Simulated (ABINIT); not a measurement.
Crystal: RbAu.

```
CELL_PARAMETERS angstrom
4.09800 0.00000 0.00000
0.00000 4.09800 0.00000
0.00000 0.00000 4.09800
ATOMIC_POSITIONS crystal
Au 0.00000 0.00000 0.00000
Rb 0.50000 0.50000 0.50000
```

- Program: ABINIT 10.8.3 (patched build)
- Task: single point
- Functional: PBE
- Potentials or basis: JTH PAW PBE v2.0
- Cutoff: 544 eV
- k mesh: 7 × 7 × 7
- Occupations: fermi-dirac, width 0.05 eV
- Spin: no spin polarisation

On this cell: pressure 1.1 GPa; largest force zero by symmetry; band gap on the k mesh 1.10 eV, indirect (least direct gap 2.38 eV).

The same run follows on a disturbed copy (atoms moved at random, drawn with an rms of 0.05 Å):

```xyz
2
Lattice="4.0980 0.0000 0.0000 0.0000 4.0980 0.0000 0.0000 0.0000 4.0980" Properties=species:S:1:pos:R:3 pbc="T T T"
Au    0.0019    0.0037   -0.0042
Rb    2.0444    2.0572    2.0105
```

Problem. What changes?

Solution. The energy moves by +0.4 meV/atom; pressure 1.1 GPa; largest force 0.041 eV/Å; band gap on the k mesh 1.10 eV, indirect (least direct gap 2.38 eV).

Forces on the atoms (eV/Å):
```
Au  -0.007  0.005 -0.040
Rb   0.007 -0.005  0.040
```

Caveats: spin-orbit coupling is left out, which moves the levels of the heavy elements; an odd mesh through Γ misses points on the zone boundary, where band edges often lie.

Cost: of two timed runs behind this (PBE single point; inputs of 2 atoms), the shorter took 23 s of wall time and the longer 2.5 min, on one thread of Arm Neoverse V2. Launch command: `abinit run.abi > log 2>&1`. The hosts were shared with other jobs.
